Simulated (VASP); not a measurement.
**SiC2N4: single point with PBE**

The system is SiC2N4.

```
CELL_PARAMETERS angstrom
6.18850 0.00000 0.00000
0.00000 6.18850 0.00000
0.00000 0.00000 6.18850
ATOMIC_POSITIONS crystal
Si 0.00000 0.00000 0.00000
Si 0.50000 0.50000 0.50000
C 0.75000 0.75000 0.75000
C 0.75000 0.25000 0.25000
C 0.25000 0.25000 0.75000
C 0.25000 0.75000 0.25000
N 0.85672 0.85672 0.85672
N 0.64328 0.35672 0.35672
N 0.14328 0.14328 0.85672
N 0.35672 0.64328 0.35672
N 0.85672 0.14328 0.14328
N 0.64328 0.64328 0.64328
N 0.14328 0.85672 0.14328
N 0.35672 0.35672 0.64328
```

```yaml
Program: VASP 6.6.1
Task: single point
Functional: PBE
Potentials_or_basis: VASP PAW PBE potentials, release 64 (Si, C, N)
Cutoff: 520 eV
k_mesh: 5 × 5 × 5
Occupations: fermi-dirac, width 0.02 eV
Spin: no spin polarisation
```

```
Pressure               : 38.3 GPa
Largest force          : 0.394 eV/Å
Band gap on the k mesh : 4.18 eV, direct
```

Forces in eV/Å, atoms in the order of the input:
```
Si   0.000  0.000  0.000
Si   0.000  0.000  0.000
C    0.000  0.000  0.000
C    0.000  0.000  0.000
C    0.000  0.000  0.000
C    0.000  0.000  0.000
N    0.227  0.227  0.227
N   -0.227  0.227  0.227
N   -0.227 -0.227  0.227
N    0.227 -0.227  0.227
N    0.227 -0.227 -0.227
N   -0.227 -0.227 -0.227
N   -0.227  0.227 -0.227
N    0.227  0.227 -0.227
```

Levels at points of the mesh, in eV from the valence-band top:
```tsv
k point	band 30	band 31	band 32	band 33	band 34	band 35
(0.00, 0.00, 0.00)	0.00	0.00	0.00	4.18	4.90	4.90
```

It took 2.4 min on 1 thread of Intel(R) Xeon(R) Platinum 8488C (Sapphire Rapids), with other jobs on the host, peak memory 0.34 GiB.

Caveat: the pressure on the cell as given is tens of GPa; the standard files for N, O and F lose accuracy on very short bonds; an odd mesh through Γ misses points on the zone boundary, where band edges often lie.
